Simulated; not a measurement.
# NbN: ¹⁴N nuclear quadrupole resonance

Cell: a structure deposited in the COD.

```cif
data_structure
_symmetry_space_group_name_H-M 'P 1'
_symmetry_Int_Tables_number 1
_cell_length_a 2.9670
_cell_length_b 2.9670
_cell_length_c 5.5380
_cell_angle_alpha 90.000
_cell_angle_beta 90.000
_cell_angle_gamma 120.000
_cell_volume 42.22
loop_
_atom_site_label
_atom_site_type_symbol
_atom_site_fract_x
_atom_site_fract_y
_atom_site_fract_z
_atom_site_occupancy
Nb1 Nb 0.33333 0.66667 0.25000 1
Nb2 Nb 0.66667 0.33333 0.75000 1
N3 N 0.00000 0.00000 0.00000 1
N4 N 0.00000 0.00000 0.50000 1
```

Atoms are numbered from 1 in the order listed; like atoms form one site, named after its first atom.

The numbers come from a DFT calculation (PBE, plane waves and PAW, scalar-relativistic, collinear spin, 420 eV cutoff, Γ-centred 18×18×9 k-points, Fermi–Dirac smearing 0.05 eV). Start moments as typed (μB): 2 on each Nb, none on the rest.

¹⁴N: I = 1, Q = 20.44 mb (year-2017 value). Static lattice, zero field.

Q: The simulated lines lie at 0.296 MHz. What are |C_Q|, η and |V_zz| at N?

A: For I = 1 the lines are ν± = (3/4)|C_Q|(1 ± η/3) and ν₀ = |C_Q|η/2. Here |C_Q| = 0.395 MHz, η = 0.00 and |V_zz| = 0.80 × 10²¹ V/m². The calculation gives V_zz negative; the lines don't show the sign. The site has 6 Nb at 2.20 Å.

An axis of threefold or higher order runs through N, so V_zz lies along it and η is zero.

At this cell the PBE pressure is 5 GPa, so with PBE the cell would grow if it were relaxed. The run finds no gap above 0.1 eV (a metal, or nearly one), so the gradients can move by 10 % or more with the k-mesh. Without spin–orbit coupling (the program notes it for Nb) the gradients can shift by some per cent, and by up to a factor of two, as the program warns. The start moments die out, and the run ends without spin.

The run took 17 s of wall time (17 s of CPU time) and 0.63 GiB at its peak, on 1 thread of AMD EPYC 9R14 (Zen 4) (x86_64; 16 cores open to the job, memory cap 3.0 GiB, no GPU), a shared host with a load of 0.3 a core.
